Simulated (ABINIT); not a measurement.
AlAs:

```
As Al
1.0
     0.00000    2.83040    2.83040
     2.83040    0.00000    2.83040
     2.83040    2.83040    0.00000
As Al
1 1
Direct
  0.75000 0.75000 0.75000
  0.00000 0.00000 0.00000
```

Base run:

```yaml
Program: ABINIT 10.8.3 (patched build)
Functional: OLYP
Potentials_or_basis: JTH PAW PBE v2.0 sp
Cutoff: 544 eV
k_mesh: 8 × 8 × 8
Occupations: fermi-dirac, width 0.05 eV
Spin: no spin polarisation
```

Its results: band gap on the k mesh 1.76 eV, indirect (least direct gap 2.34 eV); pressure 2.9 GPa.

**Question.** After a change of settings the same cell gave: band gap on the k mesh 1.31 eV, indirect (least direct gap 1.97 eV); pressure 0.9 GPa. Which change was it?
A. functional from OLYP to PBE; spin from no spin polarisation to spin-orbit coupling, no magnetisation
B. functional from OLYP to rPW86PBE; potentials or basis from JTH PAW PBE v2.0 sp to JTH PAW PBE v2.0; valence electrons from 8 to 18
C. functional from OLYP to PBEsol
D. functional from OLYP to PBE; potentials or basis from JTH PAW PBE v2.0 sp to PseudoDojo NC SR PBE v0.4.1 standard; cutoff from 544 eV to 1143 eV; valence electrons from 8 to 18

**Answer.** C.

PBEsol binds more tightly than OLYP, so the same cell stands under less pressure.

Caveats: the PAW data sets were made with another functional, which shifts forces and pressure a little; this set keeps more shells in the core, which shifts pressures and gaps.

Timing: 7 timed runs behind this (inputs of 2 atoms) needed 38 s to 3.9 min of wall time each (median 57 s), on one thread of Arm Neoverse V1. Among them: OLYP band structure, 38 s; PBEsol band structure, 39 s; rPW86PBE band structure, 57 s; PBE band structure with spin-orbit coupling, 2.7 min; PBE band structure, 3.9 min. The times give a sense of scale, and aren't a controlled comparison. The hosts were shared with other jobs, which can slow a run.
